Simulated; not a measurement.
Crystal: MnGaGe.

```
Ge Ga Mn
1.0
     3.94596    0.00000    0.00000
     0.00000    3.94596    0.00000
     0.00000    0.00000    5.91088
Ge Ga Mn
2 2 2
Cartesian
  1.9730 0.0000 4.2502
  0.0000 1.9730 1.6606
  1.9730 0.0000 1.7510
  0.0000 1.9730 4.1599
  1.9730 1.9730 0.0000
  0.0000 0.0000 0.0000
```

The cell is a database's computed one.

```yaml
Program: an electronic-structure code
Task: relaxation of cell and atoms
Functional: LDA
Potentials_or_basis: built-in PAW
Cutoff: "420 eV (not typed: the program's choice for these potentials)"
k_mesh: 7 × 7 × 5
Occupations: fermi-dirac, width 0.05 eV
Spin: collinear spin, ferromagnetic start
Starting_moments: "[0.0, 0.0, 0.0, 0.0, 4.0, 4.0] μB"
```

At the start: volume 15.34 Å³/atom.

Problem. How do energy, volume and symmetry change on relaxing?

Solution. It ends after 6 steps and the volume is 13.98 Å³/atom (-8.9 %); space group P4/nmm (No. 129, to 0.05 Å); moment 3.05 μB per cell.

The path:
```tsv
step	energy change (eV)	largest force (eV/Å)	volume (Å³)
1	0.0000	0.5537	92.04
2	-0.3316	0.3692	84.68
3	-0.3663	0.0815	83.14
4	-0.3688	0.0542	83.88
5	-0.3695	0.0015	83.85
6	-0.3674	0.0015	83.85
```

Final structure:
```yaml
crystal:
  lattice:
    - [3.85752, 0.00000, 0.00000]
    - [0.00000, 3.85752, 0.00000]
    - [0.00000, 0.00000, 5.63519]
  atoms:
    - { symbol: Ge, position: [0.50000, 0.00000, 0.72662] }
    - { symbol: Ge, position: [0.00000, 0.50000, 0.27338] }
    - { symbol: Ga, position: [0.50000, 0.00000, 0.29051] }
    - { symbol: Ga, position: [0.00000, 0.50000, 0.70949] }
    - { symbol: Mn, position: [0.50000, 0.50000, 0.00000] }
    - { symbol: Mn, position: [0.00000, 0.00000, 0.00000] }
```

Caveat: the plane-wave basis is chosen anew once the cell has moved, so the energies of steps on either side of that aren't comparable; the PAW data sets come from PBE, with cores solved anew for the run's functional, which leaves a small shift of forces and pressure.

A run of the LDA cell relaxation behind this (6 atoms in its input) took 1.8 min of wall time on 2 threads of Arm Neoverse V1, with a peak memory of 0.57 GiB. Launch command: `dft run input.yaml --threads 2 --pin off --max-ram 5632MiB --backend cpu --events-out ev --progress --plain --runs-dir out`. The host was shared with other jobs. The program was a development build.
